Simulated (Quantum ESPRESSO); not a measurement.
# SnS2 (Berndtite-2T) (P-3m1) in Quantum ESPRESSO: further runs

One crystal, SnS2 (Berndtite-2T), is run at these levels: PBEsol, r2SCAN; tasks: band structure, single point, equation of state.

Program: Quantum ESPRESSO 7.5. These are calculated values, not measurements. Logs are shortened: lines on timing, memory, paths and dates and some standing lists are left out, and cuts for length are marked.

### 1 Starting point

The structure is trigonal, space group P-3m1 (No. 164). The conventional cell has a = 3.639 Å, b = 3.639 Å, c = 5.868 Å, α = 90.00°, β = 90.00°, γ = 120.00°. Sn (site symmetry -3m) has 6 S at 2.56 Å as nearest neighbours. S (site symmetry 3m) has 3 Sn at 2.56 Å as nearest neighbours.

### 2 Band structure, PBEsol

pw.in reads:

```
&CONTROL
  calculation = 'scf'
  prefix = 'pwscf'
  outdir = './tmp'
  pseudo_dir = './pseudo'
  tprnfor = .true.
  tstress = .true.
  disk_io = 'low'
/
&SYSTEM
  ibrav = 0
  celldm(1) = 8
  nat = 3
  ntyp = 2
  ecutwfc = 72
  nbnd = 20
  occupations = 'smearing'
  smearing = 'fd'
  degauss = 0.00367493
/
&ELECTRONS
  conv_thr = 6d-10
  electron_maxstep = 120
  mixing_beta = 0.5
/
ATOMIC_SPECIES
Sn   118.7100 Sn.upf
S     32.0600 S.upf
CELL_PARAMETERS alat
  0.8595891709391   0.0000000000000   0.0000000000000
 -0.4297945854696   0.7444260588580   0.0000000000000
  0.0000000000000   0.0000000000000   1.3861141124130
ATOMIC_POSITIONS crystal
Sn     0.0000000000    0.0000000000    0.0000000000
S      0.6666666667    0.3333333333    0.7500000000
S      0.3333333333    0.6666666667    0.2500000000
K_POINTS automatic
8 8 5 0 0 0
```

bands.in reads:

```
&CONTROL
  calculation = 'bands'
  prefix = 'pwscf'
  outdir = './tmp'
  pseudo_dir = './pseudo'
  disk_io = 'low'
  verbosity = 'high'
/
&SYSTEM
  ibrav = 0
  celldm(1) = 8
  nat = 3
  ntyp = 2
  ecutwfc = 72
  nbnd = 20
  occupations = 'smearing'
  smearing = 'fd'
  degauss = 0.00367493
/
&ELECTRONS
  conv_thr = 1d-08
  electron_maxstep = 120
  mixing_beta = 0.5
  diago_full_acc = .true.
  startingwfc = 'random'
/
ATOMIC_SPECIES
Sn   118.7100 Sn.upf
S     32.0600 S.upf
CELL_PARAMETERS alat
  0.8595891709391   0.0000000000000   0.0000000000000
 -0.4297945854696   0.7444260588580   0.0000000000000
  0.0000000000000   0.0000000000000   1.3861141124130
ATOMIC_POSITIONS crystal
Sn     0.0000000000    0.0000000000    0.0000000000
S      0.6666666667    0.3333333333    0.7500000000
S      0.3333333333    0.6666666667    0.2500000000
K_POINTS crystal
60
 0.0000000000  0.0000000000  0.0000000000 1
 0.0714285714  0.0000000000  0.0000000000 1
 0.1428571429  0.0000000000  0.0000000000 1
 0.2142857143  0.0000000000  0.0000000000 1
 0.2857142857  0.0000000000  0.0000000000 1
 0.3571428571  0.0000000000  0.0000000000 1
 0.4285714286  0.0000000000  0.0000000000 1
 0.5000000000  0.0000000000  0.0000000000 1
 0.4583333333  0.0833333333  0.0000000000 1
 0.4166666667  0.1666666667  0.0000000000 1
 0.3750000000  0.2500000000  0.0000000000 1
 0.3333333333  0.3333333333  0.0000000000 1
 0.2962962963  0.2962962963  0.0000000000 1
 0.2592592593  0.2592592593  0.0000000000 1
 0.2222222222  0.2222222222  0.0000000000 1
 0.1851851852  0.1851851852  0.0000000000 1
 0.1481481481  0.1481481481  0.0000000000 1
 0.1111111111  0.1111111111  0.0000000000 1
 0.0740740741  0.0740740741  0.0000000000 1
 0.0370370370  0.0370370370  0.0000000000 1
 0.0000000000  0.0000000000  0.0000000000 1
 0.0000000000  0.0000000000  0.1250000000 1
 0.0000000000  0.0000000000  0.2500000000 1
 0.0000000000  0.0000000000  0.3750000000 1
 0.0000000000  0.0000000000  0.5000000000 1
 0.0625000000  0.0000000000  0.5000000000 1
 0.1250000000  0.0000000000  0.5000000000 1
 0.1875000000  0.0000000000  0.5000000000 1
 0.2500000000  0.0000000000  0.5000000000 1
 0.3125000000  0.0000000000  0.5000000000 1
 0.3750000000  0.0000000000  0.5000000000 1
 0.4375000000  0.0000000000  0.5000000000 1
 0.5000000000  0.0000000000  0.5000000000 1
 0.4666666667  0.0666666667  0.5000000000 1
 0.4333333333  0.1333333333  0.5000000000 1
 0.4000000000  0.2000000000  0.5000000000 1
 0.3666666667  0.2666666667  0.5000000000 1
 0.3333333333  0.3333333333  0.5000000000 1
 0.3030303030  0.3030303030  0.5000000000 1
 0.2727272727  0.2727272727  0.5000000000 1
 0.2424242424  0.2424242424  0.5000000000 1
 0.2121212121  0.2121212121  0.5000000000 1
 0.1818181818  0.1818181818  0.5000000000 1
 0.1515151515  0.1515151515  0.5000000000 1
 0.1212121212  0.1212121212  0.5000000000 1
 0.0909090909  0.0909090909  0.5000000000 1
 0.0606060606  0.0606060606  0.5000000000 1
 0.0303030303  0.0303030303  0.5000000000 1
 0.0000000000  0.0000000000  0.5000000000 1
 0.5000000000  0.0000000000  0.5000000000 1
 0.5000000000  0.0000000000  0.4000000000 1
 0.5000000000  0.0000000000  0.3000000000 1
 0.5000000000  0.0000000000  0.2000000000 1
 0.5000000000  0.0000000000  0.1000000000 1
 0.5000000000  0.0000000000  0.0000000000 1
 0.3333333333  0.3333333333  0.0000000000 1
 0.3333333333  0.3333333333  0.1250000000 1
 0.3333333333  0.3333333333  0.2500000000 1
 0.3333333333  0.3333333333  0.3750000000 1
 0.3333333333  0.3333333333  0.5000000000 1
```

Potentials or basis: PseudoDojo 0.4.1 SR PBEsol standard.

Launch:

```bash
$ OMP_NUM_THREADS=1 pw.x -in pw.in > pw.out
$ OMP_NUM_THREADS=1 pw.x -in bands.in > bands.out
```

pw.out:

```text
This program is part of the open-source Quantum ESPRESSO suite
     for quantum simulation of materials; please cite
[... 9 lines left out ...]
     --------------------
     sticks:   dense  smooth     PW     G-vecs:    dense   smooth      PW
     Sum         931     931    265                37493    37493    5769

     Using Slab Decomposition

     bravais-lattice index     =            0
     lattice parameter (alat)  =       8.0000  a.u.
     unit-cell volume          =     454.1313 (a.u.)^3
     number of atoms/cell      =            3
     number of atomic types    =            2
     number of electrons       =        26.00
     number of Kohn-Sham states=           20
     kinetic-energy cutoff     =      72.0000  Ry
     charge density cutoff     =     288.0000  Ry
     scf convergence threshold =      6.0E-10
     mixing beta               =       0.5000
     number of iterations used =            8  plain     mixing
     Exchange-correlation= PBESOL
                           (   1   4  10   8   0   0   0)

     celldm(1)=   8.000000  celldm(2)=   0.000000  celldm(3)=   0.000000
     celldm(4)=   0.000000  celldm(5)=   0.000000  celldm(6)=   0.000000

     crystal axes: (cart. coord. in units of alat)
               a(1) = (   0.859589   0.000000   0.000000 )
               a(2) = (  -0.429795   0.744426   0.000000 )
               a(3) = (   0.000000   0.000000   1.386114 )

     reciprocal axes: (cart. coord. in units 2 pi/alat)
               b(1) = (  1.163346  0.671658 -0.000000 )
               b(2) = (  0.000000  1.343317  0.000000 )
               b(3) = (  0.000000 -0.000000  0.721441 )

     PseudoPot. # 1 for Sn read from file:
     Sn.upf
     Pseudo is Norm-conserving + core correction, Zval = 14.0
     Generated using ONCVPSP code by D. R. Hamann
     Using radial grid of 1628 points,  6 beta functions with:
                l(1) =   0
                l(2) =   0
                l(3) =   1
                l(4) =   1
                l(5) =   2
                l(6) =   2

     PseudoPot. # 2 for S  read from file:
     S.upf
     Pseudo is Norm-conserving + core correction, Zval =  6.0
     Generated using ONCVPSP code by D. R. Hamann
     Using radial grid of 1146 points,  6 beta functions with:
                l(1) =   0
                l(2) =   0
                l(3) =   1
                l(4) =   1
                l(5) =   2
                l(6) =   2

     atomic species   valence    mass     pseudopotential
     Sn               14.00   118.71000     Sn( 1.00)
     S                 6.00    32.06000     S ( 1.00)

     12 Sym. Ops., with inversion, found

   Cartesian axes

     site n.     atom                  positions (alat units)
         1        Sn     tau(   1) = (   0.0000000   0.0000000   0.0000000  )
         2        S      tau(   2) = (   0.4297946   0.2481420   1.0395856  )
         3        S      tau(   3) = (  -0.0000000   0.4962840   0.3465285  )

     number of k points=    40  Fermi-Dirac smearing, width (Ry)=  0.0037
                       cart. coord. in units 2pi/alat
        k(    1) = (   0.0000000   0.0000000   0.0000000), wk =   0.0062500
        k(    2) = (   0.0000000   0.0000000   0.1442883), wk =   0.0125000
        k(    3) = (   0.0000000   0.0000000   0.2885765), wk =   0.0125000
        k(    4) = (   0.0000000   0.1679146   0.0000000), wk =   0.0375000
        k(    5) = (   0.0000000   0.1679146   0.1442883), wk =   0.0375000
        k(    6) = (   0.0000000   0.1679146   0.2885765), wk =   0.0375000
[... 32 lines left out ...]
        k(   39) = (  -0.1454183   0.5877011  -0.1442883), wk =   0.0750000
        k(   40) = (  -0.1454183   0.5877011  -0.2885765), wk =   0.0750000

     Dense  grid:    37493 G-vectors     FFT dimensions: (  40,  40,  60)

     Initial potential from superposition of free atoms

     starting charge      25.9985, renormalised to      26.0000
     Starting wfcs are   17 randomized atomic wfcs +    3 random wfcs

     Self-consistent Calculation

     iteration #  1     ecut=    72.00 Ry     beta= 0.50
     Davidson diagonalization with overlap
     ethr =  1.00E-02,  avg # of iterations =  5.3

     Threshold (ethr) on eigenvalues was too large:
     Diagonalizing with lowered threshold

     Davidson diagonalization with overlap
     ethr =  4.44E-04,  avg # of iterations =  2.6

     total energy              =    -201.39145612 Ry
     estimated scf accuracy    <       0.11470103 Ry

     iteration #  2     ecut=    72.00 Ry     beta= 0.50
     Davidson diagonalization with overlap
     ethr =  4.41E-04,  avg # of iterations =  2.0

     total energy              =    -201.41331629 Ry
     estimated scf accuracy    <       0.02159205 Ry

     iteration #  3     ecut=    72.00 Ry     beta= 0.50
     Davidson diagonalization with overlap
     ethr =  8.30E-05,  avg # of iterations =  4.3

     total energy              =    -201.41794229 Ry
     estimated scf accuracy    <       0.00311030 Ry
[... 33 lines left out ...]
     total energy              =    -201.41828128 Ry
     estimated scf accuracy    <       0.00000002 Ry

     iteration #  9     ecut=    72.00 Ry     beta= 0.50
     Davidson diagonalization with overlap
     ethr =  6.87E-11,  avg # of iterations =  2.0

     total energy              =    -201.41828129 Ry
     estimated scf accuracy    <          9.7E-10 Ry

     iteration # 10     ecut=    72.00 Ry     beta= 0.50
     Davidson diagonalization with overlap
     ethr =  3.74E-12,  avg # of iterations =  2.5

     End of self-consistent calculation

          k = 0.0000 0.0000 0.0000 (  4685 PWs)   bands (ev):

   -14.2008 -14.2008 -14.1529 -14.1251 -14.1251  -7.1905  -5.0629   0.9894
     6.0681   6.0681   6.3399   6.3399   6.7368   8.5825  10.2463  12.0685
    12.0685  15.5164  16.1161  16.1162

          k = 0.0000 0.0000 0.1443 (  4698 PWs)   bands (ev):

   -14.2008 -14.2008 -14.1528 -14.1251 -14.1251  -7.1362  -5.1930   1.3102
     5.9829   6.0300   6.0300   6.3962   6.3962   9.1224  10.2776  11.9719
    11.9719  15.5467  15.8805  15.8805

          k = 0.0000 0.0000 0.2886 (  4698 PWs)   bands (ev):

   -14.2008 -14.2008 -14.1527 -14.1251 -14.1251  -7.0347  -5.4088   1.9656
     4.9319   5.9859   5.9859   6.4701   6.4701   9.6934  10.3204  11.8249
    11.8249  15.4016  15.5892  15.5892
[... 43 lines left out ...]
          k = 0.0000 0.5037 0.1443 (  4684 PWs)   bands (ev):

   -14.2699 -14.1638 -14.1622 -14.1013 -14.1009  -5.7049  -4.4964   0.0794
     2.6175   4.1632   4.3591   5.8716   6.3258   8.2737  11.3334  13.1358
    13.1740  14.0353  15.9773  16.9794

          k = 0.0000 0.5037 0.2886 (  4693 PWs)   bands (ev):

   -14.2701 -14.1639 -14.1623 -14.1013 -14.1007  -5.6227  -4.6069   0.0742
     2.3700   4.4497   4.8303   5.6892   6.1441   8.2096  11.5505  12.7976
    13.3614  13.5107  16.7315  17.4049

          k = 0.0000-0.6717 0.0000 (  4694 PWs)   bands (ev):

   -14.2829 -14.1672 -14.1629 -14.0921 -14.0916  -5.2131  -4.5346  -0.2366
     2.2479   3.9164   4.1120   5.6346   6.4149   8.3582  11.0794  12.4993
    12.7635  14.2810  16.9811  17.6433

          k = 0.0000-0.6717 0.1443 (  4674 PWs)   bands (ev):

   -14.2830 -14.1672 -14.1630 -14.0920 -14.0916  -5.1804  -4.5555  -0.3000
     2.0696   4.1639   4.1814   5.8913   6.2916   8.1520  11.1280  12.7939
    13.0300  13.4406  16.7677  18.1389

          k = 0.0000-0.6717 0.2886 (  4686 PWs)   bands (ev):

   -14.2832 -14.1673 -14.1630 -14.0919 -14.0916  -5.1201  -4.5970  -0.3931
     1.8210   4.2589   4.7381   6.0084   6.0882   8.0882  11.2909  12.2793
    12.9916  13.5155  17.0236  18.4603

          k = 0.1454 0.2519 0.0000 (  4695 PWs)   bands (ev):

   -14.2257 -14.1821 -14.1410 -14.1346 -14.1185  -6.6648  -4.7268   1.0229
     3.7975   4.0681   5.8276   5.9261   6.6993   9.6557  11.8469  11.8700
    12.8881  14.1794  14.7761  16.8067

          k = 0.1454 0.2519 0.1443 (  4686 PWs)   bands (ev):

   -14.2257 -14.1821 -14.1410 -14.1346 -14.1185  -6.6123  -4.8389   1.1826
     3.8538   4.1851   5.5708   5.9304   6.5384   9.5902  11.7938  12.1165
    13.0044  13.9783  15.2325  16.0126

          k = 0.1454 0.2519 0.2886 (  4683 PWs)   bands (ev):
[... 101 lines left out ...]
          k = 0.0000 0.5037-0.1443 (  4684 PWs)   bands (ev):

   -14.2699 -14.1638 -14.1622 -14.1013 -14.1009  -5.7072  -4.5033   0.2695
     2.2407   4.0269   4.3373   6.3131   6.3764   8.5777  11.2396  12.6399
    12.9698  13.2448  16.6821  18.1053

          k = 0.0000 0.5037-0.2886 (  4693 PWs)   bands (ev):

   -14.2701 -14.1639 -14.1623 -14.1013 -14.1007  -5.6241  -4.6109   0.1864
     2.1737   4.4338   4.5966   6.0439   6.1767   8.5045  11.3148  12.3818
    13.2496  13.3881  17.1637  17.8774

          k =-0.1454 0.4198-0.1443 (  4690 PWs)   bands (ev):

   -14.2496 -14.1753 -14.1516 -14.1229 -14.0999  -5.9750  -4.5425   0.6190
     2.6126   3.8592   4.5237   5.8188   6.4859   9.3300  11.7813  12.8149
    12.9807  13.5311  15.2464  16.9839

          k =-0.1454 0.4198-0.2886 (  4681 PWs)   bands (ev):

   -14.2498 -14.1754 -14.1517 -14.1228 -14.0998  -5.8853  -4.6827   0.6172
     2.6545   4.0517   4.5926   5.8309   6.2098   9.2937  11.7480  12.8425
    13.1698  13.5410  16.0228  16.2062

          k =-0.1454 0.5877-0.1443 (  4690 PWs)   bands (ev):

   -14.2684 -14.1741 -14.1591 -14.1040 -14.0919  -5.2505  -4.4783  -0.1828
     2.1840   3.7054   4.1036   5.7469   6.1277   8.7992  11.8326  12.7089
    13.1113  13.4524  16.4815  17.8536

          k =-0.1454 0.5877-0.2886 (  4695 PWs)   bands (ev):

   -14.2686 -14.1741 -14.1592 -14.1040 -14.0918  -5.1849  -4.5364  -0.2428
     2.0068   3.6263   4.3639   5.9082   6.3252   8.8285  11.6388  12.6072
    13.0221  13.4396  16.5446  17.3670

     the Fermi energy is     7.4171 ev

!    total energy              =    -201.41828129 Ry
     estimated scf accuracy    <          4.0E-11 Ry
     smearing contrib. (-TS)   =      -0.00000001 Ry
     internal energy E=F+TS    =    -201.41828128 Ry

     The total energy is F=E-TS. E is the sum of the following terms:
     one-electron contribution =     -83.94607908 Ry
     hartree contribution      =      56.42273225 Ry
     xc contribution           =     -56.32224706 Ry
     ewald contribution        =    -117.57268739 Ry

     convergence has been achieved in  10 iterations

     Forces acting on atoms (cartesian axes, Ry/au):

     atom    1 type  1   force =     0.00000000    0.00000000    0.00000000
     atom    2 type  2   force =     0.00000000    0.00000000   -0.00544422
     atom    3 type  2   force =    -0.00000000   -0.00000000    0.00544422

     Total force =     0.007699     Total SCF correction =     0.000014

     Computing stress (Cartesian axis) and pressure

          total   stress  (Ry/bohr**3)                   (kbar)     P=       14.48
   0.00009619   0.00000000   0.00000000           14.15        0.00        0.00
   0.00000000   0.00009619   0.00000000            0.00       14.15        0.00
   0.00000000  -0.00000000   0.00010293            0.00       -0.00       15.14

=------------------------------------------------------------------------------=
   JOB DONE.
=------------------------------------------------------------------------------=
```

It took 2.5 min on 1 thread of Arm Neoverse V1, shared host; peak memory 0.13 GiB.

What came out:

| Item | Value |
| --- | --- |
| Free energy | -2740.4353 eV |
| Pressure | 1.4 GPa |
| Largest force | 0.140 eV/Å |
| Band gap on the k mesh | 1.35 eV, indirect (least direct gap 1.85 eV) |
| Band gap along the path | 1.31 eV, indirect (least direct gap 1.85 eV) |

Forces in eV/Å, atoms in the order of the input:
```
Sn   0.000  0.000  0.000
S    0.000  0.000 -0.140
S    0.000  0.000  0.140
```

Levels at the corners of the path, in eV from the valence-band top:
| point | band 9 | band 10 | band 11 | band 12 | band 13 | band 14 | band 15 | band 16 | band 17 | band 18 |
| --- | --- | --- | --- | --- | --- | --- | --- | --- | --- | --- |
| Γ | -0.68 | -0.68 | -0.41 | -0.41 | -0.01 | 1.84 | 3.50 | 5.32 | 5.32 | 8.77 |
| M | -4.50 | -2.83 | -2.63 | -1.11 | -0.33 | 1.61 | 4.33 | 5.75 | 6.02 | 7.54 |
| K | -3.67 | -3.67 | -3.32 | -1.48 | -1.48 | 1.93 | 6.90 | 6.90 | 7.66 | 7.72 |
| Γ | -0.68 | -0.68 | -0.41 | -0.41 | -0.01 | 1.84 | 3.50 | 5.32 | 5.32 | 8.77 |
| A | -2.01 | -0.77 | -0.77 | -0.26 | -0.26 | 3.03 | 3.58 | 5.06 | 5.06 | 8.61 |
| L | -4.96 | -2.47 | -1.87 | -0.79 | -0.69 | 1.39 | 4.55 | 5.39 | 6.21 | 6.86 |
| H | -4.20 | -4.20 | -3.70 | -0.38 | -0.38 | 3.01 | 5.23 | 5.23 | 6.97 | 8.45 |
| A | -2.01 | -0.77 | -0.77 | -0.26 | -0.26 | 3.03 | 3.58 | 5.06 | 5.06 | 8.61 |
| L | -4.96 | -2.47 | -1.87 | -0.79 | -0.69 | 1.39 | 4.55 | 5.39 | 6.21 | 6.86 |
| M | -4.50 | -2.83 | -2.63 | -1.11 | -0.33 | 1.61 | 4.33 | 5.75 | 6.02 | 7.54 |
| K | -3.67 | -3.67 | -3.32 | -1.48 | -1.48 | 1.93 | 6.90 | 6.90 | 7.66 | 7.72 |
| H | -4.20 | -4.20 | -3.70 | -0.38 | -0.38 | 3.01 | 5.23 | 5.23 | 6.97 | 8.45 |

Caveat: spin-orbit coupling is left out, which moves the levels of the heavy elements; this functional lacks dispersion, which binds the layers, so the pressure and a relaxed spacing across them are unreliable.

### 3 Single point, PBEsol, 21.09 Å³/atom

pw.in, as its differences from that of step 2:

```diff
@@ -7,3 +7,3 @@
   tstress = .true.
-  disk_io = 'low'
+  disk_io = 'nowf'
 /
@@ -11,3 +11,2 @@
   ibrav = 0
-  celldm(1) = 8
   nat = 3
@@ -28,6 +27,6 @@
 S     32.0600 S.upf
-CELL_PARAMETERS alat
-  0.8595891709391   0.0000000000000   0.0000000000000
- -0.4297945854696   0.7444260588580   0.0000000000000
-  0.0000000000000   0.0000000000000   1.3861141124130
+CELL_PARAMETERS angstrom
+   3.5647138496    0.0000000000    0.0000000000
+  -1.7823569248    3.0871327510    0.0000000000
+   0.0000000000    0.0000000000    5.7482112859
 ATOMIC_POSITIONS crystal
```

Potentials or basis: PseudoDojo 0.4.1 SR PBEsol standard.

Launch:

```bash
$ OMP_NUM_THREADS=1 pw.x -in pw.in > pw.out
```

Run time: 53 s. Hardware: 1 thread of Arm Neoverse V1, shared host; peak memory 0.11 GiB.

It converged, with:

| Item | Value |
| --- | --- |
| Free energy | -2740.3248 eV |
| Pressure | 7.7 GPa |
| Largest force | 0.824 eV/Å |
| Band gap on the k mesh | 1.48 eV, indirect (least direct gap 2.00 eV) |

Caveat: spin-orbit coupling is left out, which moves the levels of the heavy elements; an odd mesh through Γ misses points on the zone boundary, where band edges often lie; this functional lacks dispersion, which binds the layers, so the pressure and a relaxed spacing across them are unreliable.

### 4 Single point, PBEsol, 21.53 Å³/atom

pw.in, as its differences from that of step 3:

```diff
@@ -28,5 +28,5 @@
 CELL_PARAMETERS angstrom
-   3.5647138496    0.0000000000    0.0000000000
-  -1.7823569248    3.0871327510    0.0000000000
-   0.0000000000    0.0000000000    5.7482112859
+   3.5898182954    0.0000000000    0.0000000000
+  -1.7949091477    3.1088738388    0.0000000000
+   0.0000000000    0.0000000000    5.7886929809
 ATOMIC_POSITIONS crystal
```

Launch:

```bash
$ OMP_NUM_THREADS=1 pw.x -in pw.in > pw.out
```

It took 59 s on 1 thread of Arm Neoverse V1, shared host; peak memory 0.12 GiB.

The run converged. Its results:

* Free energy: -2740.3793 eV
* Pressure: 5.3 GPa
* Largest force: 0.577 eV/Å
* Band gap on the k mesh: 1.44 eV, indirect (least direct gap 1.96 eV)

Caveat: spin-orbit coupling is left out, which moves the levels of the heavy elements; an odd mesh through Γ misses points on the zone boundary, where band edges often lie; this functional lacks dispersion, which binds the layers, so the pressure and a relaxed spacing across them are unreliable.

### 5 Single point, PBEsol, 21.98 Å³/atom

pw.in, as its differences from that of step 4:

```diff
@@ -28,5 +28,5 @@
 CELL_PARAMETERS angstrom
-   3.5898182954    0.0000000000    0.0000000000
-  -1.7949091477    3.1088738388    0.0000000000
-   0.0000000000    0.0000000000    5.7886929809
+   3.6145764453    0.0000000000    0.0000000000
+  -1.8072882227    3.1303150256    0.0000000000
+   0.0000000000    0.0000000000    5.8286162630
 ATOMIC_POSITIONS crystal
```

Launch:

```bash
$ OMP_NUM_THREADS=1 pw.x -in pw.in > pw.out
```

Run time: 60 s. Hardware: 1 thread of Arm Neoverse V1, shared host; peak memory 0.12 GiB.

Results (log left out):

```yaml
Free_energy: -2740.4155 eV
Pressure: 3.3 GPa
Largest_force: 0.349 eV/Å
Band_gap_on_the_k_mesh: 1.39 eV, indirect (least direct gap 1.91 eV)
```

Caveat: spin-orbit coupling is left out, which moves the levels of the heavy elements; an odd mesh through Γ misses points on the zone boundary, where band edges often lie; this functional lacks dispersion, which binds the layers, so the pressure and a relaxed spacing across them are unreliable.

(Part 1 of 3 ends here.)
